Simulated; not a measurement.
## Several inputs for AlH3 with an Al vacancy

Cell: a supercell of AlH3 (space group Pnnm) built from a structure deposited in the COD, with all atoms left at the host's positions.

```yaml
crystal:
  lattice:
    - [0.00000, 7.35553, 5.77509]
    - [5.38062, 0.00000, 5.77509]
    - [5.38062, 7.35553, 0.00000]
  atoms:
    - { symbol: Al, position: [0.75000, 0.75000, 0.25000] }
    - { symbol: Al, position: [0.00000, 0.00000, 0.50000] }
    - { symbol: Al, position: [0.50000, 0.50000, 0.00000] }
    - { symbol: Al, position: [0.64872, 0.35128, 0.43614] }
    - { symbol: Al, position: [0.14872, 0.85128, 0.93614] }
    - { symbol: Al, position: [0.35128, 0.64872, 0.56386] }
    - { symbol: Al, position: [0.85128, 0.14872, 0.06386] }
    - { symbol: Al, position: [0.31386, 0.18614, 0.10128] }
    - { symbol: Al, position: [0.81386, 0.68614, 0.60128] }
    - { symbol: Al, position: [0.18614, 0.31386, 0.39872] }
    - { symbol: Al, position: [0.68614, 0.81386, 0.89872] }
    - { symbol: H, position: [0.50000, 0.00000, 0.00000] }
    - { symbol: H, position: [0.00000, 0.50000, 0.50000] }
    - { symbol: H, position: [0.75000, 0.25000, 0.25000] }
    - { symbol: H, position: [0.25000, 0.75000, 0.75000] }
    - { symbol: H, position: [0.81215, 0.49665, 0.26555] }
    - { symbol: H, position: [0.31215, 0.99665, 0.76555] }
    - { symbol: H, position: [0.49665, 0.81215, 0.42565] }
    - { symbol: H, position: [0.99665, 0.31215, 0.92565] }
    - { symbol: H, position: [0.17565, 0.01555, 0.24665] }
    - { symbol: H, position: [0.67565, 0.51555, 0.74665] }
    - { symbol: H, position: [0.01555, 0.17565, 0.56215] }
    - { symbol: H, position: [0.51555, 0.67565, 0.06215] }
    - { symbol: H, position: [0.68785, 0.00335, 0.23445] }
    - { symbol: H, position: [0.18785, 0.50335, 0.73445] }
    - { symbol: H, position: [0.00335, 0.68785, 0.07435] }
    - { symbol: H, position: [0.50335, 0.18785, 0.57435] }
    - { symbol: H, position: [0.32435, 0.48445, 0.25335] }
    - { symbol: H, position: [0.82435, 0.98445, 0.75335] }
    - { symbol: H, position: [0.48445, 0.32435, 0.93785] }
    - { symbol: H, position: [0.98445, 0.82435, 0.43785] }
    - { symbol: H, position: [0.01830, 0.98170, 0.11190] }
    - { symbol: H, position: [0.51830, 0.48170, 0.61190] }
    - { symbol: H, position: [0.98170, 0.01830, 0.88810] }
    - { symbol: H, position: [0.48170, 0.51830, 0.38810] }
    - { symbol: H, position: [0.13810, 0.36190, 0.23170] }
    - { symbol: H, position: [0.63810, 0.86190, 0.73170] }
    - { symbol: H, position: [0.36190, 0.13810, 0.26830] }
    - { symbol: H, position: [0.86190, 0.63810, 0.76830] }
    - { symbol: H, position: [0.82625, 0.17375, 0.45125] }
    - { symbol: H, position: [0.32625, 0.67375, 0.95125] }
    - { symbol: H, position: [0.17375, 0.82625, 0.54875] }
    - { symbol: H, position: [0.67375, 0.32625, 0.04875] }
    - { symbol: H, position: [0.29875, 0.20125, 0.92375] }
    - { symbol: H, position: [0.79875, 0.70125, 0.42375] }
    - { symbol: H, position: [0.20125, 0.29875, 0.57625] }
    - { symbol: H, position: [0.70125, 0.79875, 0.07625] }
```

Sites (sets of like atoms) are named by element and the number of their first atom in this list.

Reference run. Level of theory: DFT, PBE, plane waves and PAW, scalar-relativistic, collinear spin, 420 eV cutoff, Γ-centred 3×3×3 k-points, Fermi–Dirac smearing 0.01 eV, cell charge -2. Start moments as typed (μB): 0 0 0 0 0 0 0 0 0 0 0 0 0 0 0 0 0.5 0 0.5 0 0 0 0 0 0.5 0 0.5 0 0 0 0 0 0 0 0 0 0 0 0 0 0 0 0 0.5 0 0.5 0 by atom.

It gives V_zz (10²¹ V/m²) Al8 -3.40 (η 0.62), H14 1.76 (η 0.06), among others. Each of these runs changes the input as listed (caps on SCF iterations aside):

A. scf.occupations.width: 0.01 → 0.05
B. scf.algorithm: not typed → density_mixing; kpoints.mp_grid.grid: [3, 3, 3] → [1, 1, 1]

(1) Which of these changes matter for the gradients?

## Answers

(1) 

```csv
run,Al8 V_zz (η),H14 V_zz (η),"largest change of a gradient tensor, all atoms",note
A,-3.39 (0.62),1.76 (0.05),0.02,converged; absolute moment 0.8 → 0.5 μB
B,-3.91 (0.62),1.77 (0.05),1.03,converged; a gap opens; mesh coarser than the reference's; absolute moment 0.8 → 1.1 μB
```

Run B moves them most, on Al1 (V_zz from -0.75 to -0.46).

On the reference run: The defect repeats with the cell of 47 atoms, so it feels its images: sites between two images don't show the values beside a lone defect, and zeros or small values of η there can come from the images' arrangement. Al and H carry a gradient in the pure host already, so the values there aren't the defect's effect alone. A uniform background compensates the cell's charge. The defect cell has no gap above 0.1 eV on its mesh, so the values can hang on the smearing and the k-mesh. The neighbours have not yet relaxed around the defect (largest force 1.5 eV/Å), so a real crystal will differ.

Time and hardware: 3 timed runs behind this (inputs of 47 atoms) needed 18 s to 2.1 min of wall time each, on one thread of Intel Xeon Platinum 8259CL (Skylake/Cascade Lake). Launch command: `dft run input.yaml --threads 1 --pin off --max-ram 3072MiB --backend cpu --events-out ev --progress --plain --runs-dir out`. The machines were shared, so the times are rough. The program was a development build.
